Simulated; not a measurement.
## How far is PAW off for RbBH4?

```
CELL_PARAMETERS angstrom
2.56715 -2.68395 0.00000
2.56715 2.68395 0.00000
0.00000 0.00000 3.90980
ATOMIC_POSITIONS crystal
Rb 0.00000 0.00000 0.00000
B 0.50000 0.50000 0.50000
H 0.74100 0.50100 0.67300
H 0.25900 0.49900 0.67300
H 0.49900 0.25900 0.32700
H 0.50100 0.74100 0.32700
```

Atoms are numbered in the order listed.

The geometry is COD entry 4315654, unchecked; take it as a test cell.

All numbers are computed: DFT, PBE, PAW with the program's default frozen-core files, scalar-relativistic; DFT, PBE, all-electron PAW with datasets made for the crystal, scalar-relativistic; DFT, PBE, all-electron LAPW, scalar-relativistic.

For PAW: a Γ-centred 6×6×6 k mesh, Fermi–Dirac smearing of 0.03 eV, cutoff 420 eV, no spin polarisation. The crystal-made all-electron datasets (AE datasets) take a cutoff of 640 eV at this cell. LAPW targets a basis error of 0.5 meV/atom. The runs share mesh, smearing and spin set-up. Plane-wave (PAW) pressures include the program's estimate of the Pulay term.

Stress and pressure are positive in compression.

Levels count from the top of the valence band.

| quantity | PAW | AE datasets | LAPW |
| --- | --- | --- | --- |
| pressure (GPa) | 22.51 | 22.47 | 22.47 |
| stress xx (GPa) | 26.18 | 26.15 | 26.15 |
| stress yy (GPa) | 23.82 | 23.78 | 23.78 |
| stress zz (GPa) | 17.52 | 17.49 | 17.49 |
| force on H3, x (eV/Å) | 1.217 | 1.213 | 1.213 |
| band gap (eV) | 5.376 | 5.376 | 5.376 |
| highest filled level at Γ (eV) | 0.000 | 0.000 | 0.000 |
| lowest empty level at Γ (eV) | 5.653 | 5.653 | 5.653 |
| highest filled level at Σ0 (eV) | -0.781 | -0.781 | -0.781 |
| lowest empty level at Σ0 (eV) | 6.363 | 6.363 | 6.363 |
| highest filled level at T (eV) | -2.321 | -2.321 | -2.321 |
| lowest empty level at T (eV) | 8.502 | 8.502 | 8.502 |

PAW's pressure differs from the LAPW value by +0.04 GPa. Datasets made for the crystal and LAPW share parts of one code, so their agreement isn't an independent check.

Run times: 3 timed runs behind this (inputs of 6 atoms) took 25 to 48 s of wall time each, on 2 threads (processor not recorded). The program was a development build.
